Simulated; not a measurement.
**Bands of CaNiH$_{3}$**

```
Ca Ni H
1.0
     3.55100    0.00000    0.00000
     0.00000    3.55100    0.00000
     0.00000    0.00000    3.55100
Ca Ni H
1 1 3
Cartesian
  1.7755 1.7755 1.7755
  0.0000 0.0000 0.0000
  1.7755 0.0000 0.0000
  0.0000 1.7755 0.0000
  0.0000 0.0000 1.7755
```

Atoms are numbered in the order listed.

The cell is COD entry 1528847, as deposited and not checked against the literature; nothing was relaxed.

The calculation used DFT, PBE, all-electron LAPW, scalar-relativistic.

The runs use a Γ-centred 10×10×10 k mesh, Fermi–Dirac smearing of 0.08 eV, basis error target 0.5 meV/atom, spin-polarised from start moments Ni2 1.5 μB (the moments died away, and the run ended non-magnetic).

Points in fractions of the reciprocal vectors of this cell: Γ (0, 0, 0), X (0, 0.5, 0), M (0.5, 0.5, 0), R (0.5, 0.5, 0.5). The path joins them by straight lines in the order Γ–X–M–Γ–R–X–R–M; legs that retrace an earlier one aren't tabulated. Energies are in eV from the Fermi level.

**Question.** Is there a gap?

**Answer.** none: bands cross the Fermi level, a metal.

**Question.** List the levels between -14 and 4.5 eV at the symmetry points.

**Answer.** 
Γ: -9.84, -5.45 (×2), -1.83 (×3), 1.17 (×2), 4.41 (×3)
X: -7.78, -6.33, -5.00, -2.00 (×2), -1.75, -1.66, 1.48, 2.11 (×2), 2.78
M: -6.95, -4.98 (×2), -2.94, -2.18 (×2), -1.80, -1.48, 1.70, 3.77 (×2)
R: -5.30 (×3), -2.42 (×3), -1.79 (×2), 0.74

The run behind this (5 atoms in its input) needed 37 s of wall time on 2 threads (processor not recorded). The program was a development build.
